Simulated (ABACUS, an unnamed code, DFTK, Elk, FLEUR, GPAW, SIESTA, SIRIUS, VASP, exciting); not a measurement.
ZrC: programs and potentials compared

```
Zr C
1.0
     0.00000    2.36500    2.36500
     2.36500    0.00000    2.36500
     2.36500    2.36500    0.00000
Zr C
1 1
Cartesian
  2.3650 2.3650 2.3650
  0.0000 0.0000 0.0000
```

Alike in all runs: task equation of state; functional PBE; k mesh 10 × 10 × 10; occupations fermi-dirac, width 0.05 eV; no spin polarisation; no spin-orbit coupling.

```csv
program and potentials,plane-wave cutoff (eV),notes,equilibrium volume (Å³/atom),bulk modulus (GPa)
"SIESTA, files PseudoDojo sr-pbe-0.4.1-standard, DZP (energy shift 0.003 Ry; two zetas on semicore shells)",-,atomic basis,13.17,222.5
"unnamed code, unnamed-code PAW (earlier soft set)",420,-,13.05,221.9
"GPAW, GPAW PAW data sets (gpaw-data 1.2.1)",800,-,13.00,222.7
"ABACUS, PseudoDojo NC SR 0.4.1 PBE standard, plane waves",1116,-,13.06,221.6
"DFTK, PseudoDojo SR PBE 0.4.1 standard (PBE)",1116,-,13.06,221.6
"exciting, all-electron LAPW+lo, shipped species files, valence relativity iora*",-,-,13.06,222.3
"SIRIUS, all-electron FP-LAPW, apw+lo standard",-,-,13.05,221.5
"FLEUR, all-electron, FLAPW",-,-,13.06,221.8
"unnamed code, all-electron LAPW, scalar-relativistic",-,-,13.05,221.7
"Elk, all-electron APW+lo, large basis",-,-,13.06,221.8
"SIRIUS, PseudoDojo 0.4.1 PBE standard (scalar relativistic)",1127,-,13.06,221.6
"VASP, PBE PAW files C, Zr_sv, 520 eV",520,-,13.07,221.4
```

The equilibrium volume spans 13.00 (GPAW, GPAW PAW data sets (gpaw-data 1.2.1)) to 13.17 Å³/atom (SIESTA, files PseudoDojo sr-pbe-0.4.1-standard, DZP (energy shift 0.003 Ry; two zetas on semicore shells)), with all-electron results at 13.05 to 13.06. The bulk modulus spans 221.4 (VASP, PBE PAW files C, Zr_sv, 520 eV) to 222.7 GPa (GPAW, GPAW PAW data sets (gpaw-data 1.2.1)), with all-electron results at 221.5 to 222.3. Rows in atomic bases carry the error of their basis and grid, which can be large.

Differences between rows come from potentials, basis sets and numerical settings, since the functional is the same but for its coding. Runs on potential files found faulty are left out.

Time and hardware (inputs of 2 atoms): PBE equation of state in the unnamed code (2 runs), 5.2 to 61 s each on one thread. The hosts were shared with other jobs. The unnamed code was a development build.
